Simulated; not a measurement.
What does this script print? It uses the program's Python interface.

Script `mgtlf3.py`:
```python
# -*- coding: utf-8 -*-
"""Where the band-edge states of MgTlF3 lie."""

import itertools
import logging
import sys

import dft as az
import numpy as np

logging.basicConfig(stream=sys.stdout, format="%(levelname)s %(message)s")
log = logging.getLogger("calc")
log.setLevel(logging.INFO)


def main():
    crystal = (
        az.Lattice.from_parameters(4.077045, 4.076364, 4.076364, alpha=90.03502, beta=90.0, gamma=90.0)
        .atom("Mg", (0.0, 0.499222, 0.499222))
        .atom("Tl", (0.5, 0.99775, 0.99775))
        .atom("F", (0.5, 0.497408, 0.497408))
        .atom("F", (0.0, 0.998265, 0.497365))
        .atom("F", (0.0, 0.497365, 0.998265))
    )

    job = (
        crystal.calculation()
        .pseudopotentials("paw")
        .functional("lda")
        .kpoints(5, 5, 5)
        .occupations("fixed")
        .band_densities([("v2", "v1"), ("c1", "c2")])
    )
    planned = job.session().plan(threads=1)
    facts = planned.describe()
    print("plan:", facts["n_bands"], "bands,", len(facts["kpoints_frac"]), "k-points, plane waves", facts["n_pw_range"], "grid", facts["fft_dense"])
    result = planned.execute()
    rep = result.report
    # share of each window within a sphere about each atom, summed on the grid
    cell = np.asarray(result.lattice.cell_ang)
    for names, window in zip([("v2", "v1"), ("c1", "c2")], result.band_densities().windows):
        density = window.outcome.density
        rho = density.channels[0].density_e_per_ang3
        axes = density.fft_grid_basis @ cell
        points = np.stack(np.meshgrid(*(np.arange(n) / n for n in rho.shape), indexing="ij"), axis=-1)
        print("bands", names, "electrons", np.round(window.outcome.n_electrons, 3), "peak", round(float(rho.max()), 3), "e/A^3")
        for index, site in enumerate(result.lattice.sites):
            offset = points - np.asarray(site.position_ang) @ np.linalg.inv(axes)
            offset -= np.round(offset)
            distance = np.min([np.linalg.norm((offset + image) @ axes, axis=-1) for image in itertools.product((-1, 0, 1), repeat=3)], axis=0)
            log.info(f"   {index} {site.symbol:2s} {100 * rho[distance < 0.8].sum() / rho.sum():5.1f} % within 0.8 A")


if __name__ == "__main__":
    main()
```

```console
$ python mgtlf3.py
DeckWarning: basis.ecutwfc = 420 eV, auto-derived from the records' recommended cutoffs: set by Mg (normal level)
plan: 27 bands, 27 k-points, plane waves [1307, 1357] grid [30, 30, 30]
bands ('v2', 'v1') electrons [4.] peak 1.986 e/A^3
INFO    0 Mg   0.0 % within 0.8 A
INFO    1 Tl   3.1 % within 0.8 A
INFO    2 F   19.4 % within 0.8 A
INFO    3 F   19.4 % within 0.8 A
INFO    4 F   19.4 % within 0.8 A
bands ('c1', 'c2') electrons [4.] peak 0.687 e/A^3
INFO    0 Mg   0.6 % within 0.8 A
INFO    1 Tl   4.6 % within 0.8 A
INFO    2 F    5.1 % within 0.8 A
INFO    3 F    5.3 % within 0.8 A
INFO    4 F    5.3 % within 0.8 A
```
(Warnings from the package without file and line.)

Within a few hundredths of an angstrom the cell has the higher group Pm-3m; the lower one is a small distortion. Spin-orbit coupling, which matters for elements this heavy, is left out. This cell is a computed structure, which may not be the phase found in nature. The windows are summed over all k-points with every state counted as full, the empty ones too; where a window cuts a degenerate level its bands share the weight. Values near the nuclei depend on the potentials. Spheres that overlap count density twice, so shares are no populations. Wall time of the script: 5.6 s on 1 thread of Arm Neoverse V2, on a shared host, peak memory 0.41 GiB.

(A comment or docstring line of the script was reworded after the run, the code is as it ran; lines on the test bed's own set-up are left out of the output.)
